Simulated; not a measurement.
PbS:

```
Pb S
1.0
     2.07995   -5.99130    0.00000
     2.07995    5.99130    0.00000
     0.00000    0.00000    4.27932
Pb S
2 2
Direct
  0.13056 0.86944 0.25000
  0.86944 0.13056 0.75000
  0.35480 0.64520 0.25000
  0.64520 0.35480 0.75000
```

Measurements of this composition are mostly on another form, of space group No. 225.

```yaml
Program: an electronic-structure code
Task: relaxation of cell and atoms
Functional: B3LYP
Potentials_or_basis: built-in PAW
Cutoff: "420 eV (not typed: the program's choice for these potentials)"
k_mesh: 4 × 4 × 3
Occupations: fermi-dirac, width 0.05 eV
Spin: no spin polarisation
```

At the start: volume 26.66 Å³/atom.

Task: Where does the relaxation end?

Result: It ends after 14 steps and the volume is 32.80 Å³/atom (+23.0 %); space group Cmcm (No. 63, to 0.05 Å).

Step by step:
```
step  energy change (eV)  largest force (eV/Å)  volume (Å³)
   1              0.0000                0.0701       106.65
   2             -0.0837                0.0743       118.13
   3             -0.0995                0.0206       118.86
   4             -0.1056                0.0540       120.97
   5             -0.1078                0.0500       122.81
   6             -0.1088                0.0146       124.41
   7             -0.1089                0.0022       124.90
   8             -0.1119                0.0019       124.90
   9             -0.1124                0.0039       126.41
  10             -0.1126                0.0002       127.31
  11             -0.1127                0.0034       129.21
  12             -0.1127                0.0033       130.24
  13             -0.1126                0.0040       131.22
  14             -0.1131                0.0040       131.22
```

Final structure:
```yaml
crystal:
  lattice:
    - [2.13698, -7.11191, 0.00000]
    - [2.13698, 7.11191, 0.00000]
    - [0.00000, 0.00000, 4.31686]
  atoms:
    - { symbol: Pb, position: [0.15032, 0.84968, 0.25000] }
    - { symbol: Pb, position: [0.84968, 0.15032, 0.75000] }
    - { symbol: S, position: [0.33993, 0.66007, 0.25000] }
    - { symbol: S, position: [0.66007, 0.33993, 0.75000] }
```

Caveat: the k mesh is coarse (spacing up to 0.49 Å⁻¹), so the values aren't converged, least of all with exact exchange; the volume moved by over 15 %; the plane-wave basis is chosen anew once the cell has moved, so the energies of steps on either side of that aren't comparable; the PAW data sets come from PBE, with cores solved anew for the run's functional, which leaves a small shift of forces and pressure.

Cost: the B3LYP cell relaxation behind this (4 atoms in its input) took 10 min on 2 threads of Intel Xeon Platinum 8259CL (Skylake/Cascade Lake), with a peak memory of 2 GiB. The command was `dft run input.yaml --threads 2 --pin off --max-ram 5632MiB --backend cpu --events-out ev --progress --plain --runs-dir out`. The host was shared with other jobs. The program was a development build.
